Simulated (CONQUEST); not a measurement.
# HfZrC2 under changes of volume

One of the cells (12.757 Å³/atom); the others are scaled copies at fixed shape and fractional positions:

```
Hf Zr C
1.0
     3.30630    0.00000    0.00000
     0.00000    3.30630    0.00000
     0.00000    0.00000    4.66789
Hf Zr C
1 1 2
Cartesian
  0.0000 0.0000 0.0000
  1.6531 1.6531 2.3339
  1.6531 1.6531 0.0000
  0.0000 0.0000 2.3339
```

The cell comes from a database or a generator and needn't be the stable form of this composition.

| Property | Result |
| --- | --- |
| Program | CONQUEST 1.3 |
| Functional | PBE |
| Potentials or basis | PseudoDojo NC PBE, DZP, grid of 32 × 32 × 48 points |
| k mesh | 8 × 8 × 6 |
| Occupations | fermi-dirac, width 0.05 eV |
| Spin | no spin polarisation |

| volume (Å³/atom) | energy over the lowest point (meV/atom) | pressure (GPa) |
| --- | --- | --- |
| 11.991 | ? | ? |
| 12.247 | 23.94 | 13.0 |
| 12.502 | 7.92 | 7.2 |
| 12.757 | 0.23 | 2.5 |
| 13.012 | 0.00 | -2.2 |
| 13.267 | 7.16 | -6.6 |
| 13.522 | 20.71 | -10.2 |

Q: What does the run at 11.991 Å³/atom give?

A: Energy over the lowest point 49.57 meV/atom; pressure 19.1 GPa.

Worked out: A Birch-Murnaghan fit of order 3 (a polynomial in V^(-2/3)) to the other rows has its minimum at 12.89 Å³/atom with B0 = V·E''(V) = 234 GPa (rough, since the energies scatter) at fixed shape and positions, which overstates the stiffness. It gives 48.95 meV/atom at 11.991 Å³/atom, against the run's 49.57, and -dE/dV = 18.6 GPa, against 19.1.

Energies are extrapolated to zero smearing.

Caveats: the basis of atomic orbitals isn't converged, which shifts pressures, moduli and gaps.

Time and hardware: 7 timed runs behind this (PBE equation of state) needed 3.2 to 4.2 min of wall time each (median 3.9 min), on one thread of AMD EPYC 7B13 (Zen 3). Launch command: `OMP_NUM_THREADS=1 Conquest`. The hosts were shared, so the times are rough.
